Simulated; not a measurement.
NbIr

```xyz
2
Lattice="2.8480 0.0000 0.0000 0.0000 2.8480 0.0000 0.0000 0.0000 3.8630" Properties=species:S:1:pos:R:3 pbc="T T T"
Nb    1.4240    1.4240    1.9315
Ir    0.0000    0.0000    0.0000
```

Atom numbers follow the list: Nb1, Ir2.

The cell comes from COD entry 2310164, which wasn't checked; take it as a given geometry.

No spin–orbit coupling, which matters for the heavy atoms here.

Methods: DFT, PBE, all-electron LAPW, scalar-relativistic; DFT, PBE, PAW with the program's default frozen-core files, scalar-relativistic.

For LAPW: a Γ-centred 14×14×11 k mesh, Fermi–Dirac smearing of 0.08 eV, basis error target 0.25 meV/atom, no spin polarisation. PAW takes a cutoff of 420 eV at this cell. The runs share mesh, smearing and spin set-up. Values come from LAPW unless marked.

* Pressure at this cell: 6.77 GPa
* Band gap: none: bands cross the Fermi level, a metal
* Stress xx, yy, zz (compression positive): 6.63, 6.63, 7.05 GPa
* Density of states at the Fermi level (0.2 eV bin): 1.56 states/eV per cell
* Löwdin charges (with 0.22 e of the cell spilling out of the atomic basis, so their sizes and signs hang on that basis): Nb1 -0.06, Ir2 0.28 e
* Bader charges (from the PAW run): Nb1 +1.13, Ir2 -1.13 e
* Volume per atom: 105.7 bohr³

Of two timed runs behind this (inputs of 2 atoms), the shorter took 17 s of wall time and the longer 2.4 min, on one thread of Intel Xeon Platinum 8488C (Sapphire Rapids). Launch command: `dft run input.yaml --threads 1 --pin off --max-ram 2048MiB --backend cpu --events-out ev --progress --plain --runs-dir out`. The hosts were shared, and the program was a development build.
